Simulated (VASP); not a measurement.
# Cohesive energy: free atom without spin

Most free atoms have unpaired electrons. Without spin polarisation the atom lies too high, and the solid or molecule seems too strongly bound.

Each of these inputs has this fault, where another one for the same material works. The last column compares the two results.

| Material | Functional | What happens |
|---|---|---|
| AlN, F-43m (no. 216) | SCAN | cohesive energy 8.240 in place of 5.817 eV/atom |
| MgB₂, P6/mmm (no. 191) | PBEsol | cohesive energy 5.437 in place of 5.159 eV/atom |
| NiO, Fm-3m (no. 225) | PBE | cohesive energy 5.725 in place of 4.417 eV/atom |
| TiO₂, P4_2/mnm (no. 136) | PBEsol | cohesive energy 8.943 in place of 7.278 eV/atom |
| MnO, Fm-3m (no. 225) | PBEsol | cohesive energy 8.538 in place of 5.121 eV/atom |
| PbI₂, P-3m1 (no. 164) | r2SCAN | cohesive energy 3.191 in place of 2.535 eV/atom |
| Bi₂Te₃, R-3m (no. 166) | PBEsol | cohesive energy 4.041 in place of 3.075 eV/atom |
| InP, F-43m (no. 216) | PBE | cohesive energy 4.185 in place of 3.134 eV/atom |

The input for AlN that works:

INCAR.step1:
```
PREC = Accurate
ENCUT = 525
EDIFF = 1E-6
ISMEAR = 0
SIGMA = 0.002
LREAL = F
LASPH = T
ALGO = All
NELM = 300
LWAVE = F
LCHARG = F
METAGGA = SCAN
LMIXTAU = T
ISYM = 0
ISPIN = 2
MAGMOM = 1
ISEARCH = 1
LMAXMIX = 4
NBANDS = 8
```

INCAR.step2, as INCAR.step1 but for:
```
- MAGMOM = 1
+ MAGMOM = 3
```

INCAR.step3:
```
PREC = Accurate
ENCUT = 525
EDIFF = 1E-6
ISMEAR = 0
SIGMA = 0.05
LREAL = F
LASPH = T
ALGO = Normal
NELM = 120
LWAVE = F
LCHARG = F
METAGGA = SCAN
LMIXTAU = T
KPAR = 4
```

KPOINTS.step1:
```
Automatic mesh
0
Gamma
  1 1 1
  0 0 0
```

KPOINTS.step3:
```
Automatic mesh
0
Gamma
  9 9 9
  0 0 0
```

POSCAR.step1:
```
Al
1.0
   12.0000000000      0.0000000000      0.0000000000
    0.0000000000     12.4000000000      0.0000000000
    0.0000000000      0.0000000000     12.8000000000
Al
1
Direct
    0.5000000000      0.5000000000      0.5000000000
```

POSCAR.step2:
```
N
1.0
   12.0000000000      0.0000000000      0.0000000000
    0.0000000000     12.4000000000      0.0000000000
    0.0000000000      0.0000000000     12.8000000000
N
1
Direct
    0.5000000000      0.5000000000      0.5000000000
```

POSCAR.step3:
```
AlN
1.0
    3.0843702455      0.0000000000      0.0000000000
    1.5421851228      2.6711429873      0.0000000000
    1.5421851228      0.8903809958      2.5183777598
Al N
1 1
Direct
    0.0000000000      0.0000000000      0.0000000000
    0.2500000000      0.2500000000      0.2500000000
```

Commands (each step's output is kept before the next begins):
```
cat potpaw_PBE.64/Al/POTCAR > POTCAR
cp INCAR.step1 INCAR
cp KPOINTS.step1 KPOINTS
cp POSCAR.step1 POSCAR
mpirun -np 4 vasp_gam > vasp.out
cat potpaw_PBE.64/N/POTCAR > POTCAR
rm WAVECAR CHG
cp INCAR.step2 INCAR
cp POSCAR.step2 POSCAR
mpirun -np 4 vasp_gam > vasp.out
cat potpaw_PBE.64/Al/POTCAR potpaw_PBE.64/N/POTCAR > POTCAR
rm WAVECAR CHG
cp INCAR.step3 INCAR
cp KPOINTS.step3 KPOINTS
cp POSCAR.step3 POSCAR
mpirun -np 4 vasp_std > vasp.out
```

Changes against the working input:
```
(step 1)
- ISPIN = 2
- MAGMOM = 1
(step 2)
- ISPIN = 2
- MAGMOM = 3
```

The working inputs serve as the yardstick here. Their own meshes and cutoffs needn't be converged.

Cost: 24 timed runs behind this (inputs of 2 to 6 atoms) took 32 s to 1.9 h of wall time each (median 7.9 min), on 4 MPI ranks of various AMD EPYC and Intel Xeon processors. For example: PBE relaxation (2 runs, 2 atoms), 19 to 84 min each; PBEsol relaxation (4 runs, 2 to 6 atoms), 53 min to 1.8 h each; SCAN relaxation (2 atoms), 1.7 h; r2SCAN relaxation (3 atoms), 1.9 h. Each time covers all that its run computed. The hosts were shared with other jobs.
